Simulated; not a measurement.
**Stability checks on a candidate for TiGa**

It was relaxed at this level from a Materials Project cell.

Computed with DFT PBE, scalar-relativistic, plane waves, PAW. Settings of the last relaxation (2-atom cell): 420 eV, 20×20×14 k points, Gaussian smearing of 0.10 eV, no spin polarisation.

```
Ti Ga
1.0
     2.81690    0.00000    0.00000
     0.00000    2.81690    0.00000
     0.00000    0.00000    3.97090
Ti Ga
1 1
Direct
  0.50000 0.50000 0.50000
  0.00000 0.00000 0.00000
```

Formation energies are uncorrected and refer to the elements' standard structures at the same level.

Question: These tests were run: energy against the elements; phonons at Γ; elastic tensor. What do they show?

Answer:

```
                       test                        result
energy against the elements                 −0.47 eV/atom
               phonons at Γ  lowest optical mode 188 cm⁻¹
             elastic tensor       least eigenvalue 45 GPa
```

It fails none of these tests. Competing phases weren't compared here. Phonons away from Γ weren't computed.

The run for the phonons used a 20×20×14 k mesh and Fermi–Dirac smearing of 0.15 eV. The run for the elastic tensor used a 20×20×14 k mesh and Fermi–Dirac smearing of 0.15 eV.

Wall times, where recorded: PBE single point (2 runs, 2 atoms), 3.3 to 10 s each; PBE cell relaxation (2 atoms), 2.5 min; PBE phonon run, 5.5 min; PBE elastic-constant run (2 atoms), 12 min. They ran on one thread of AMD EPYC (Zen 3). Each time covers all that its run computed. The hosts were shared, and the program was a development build.
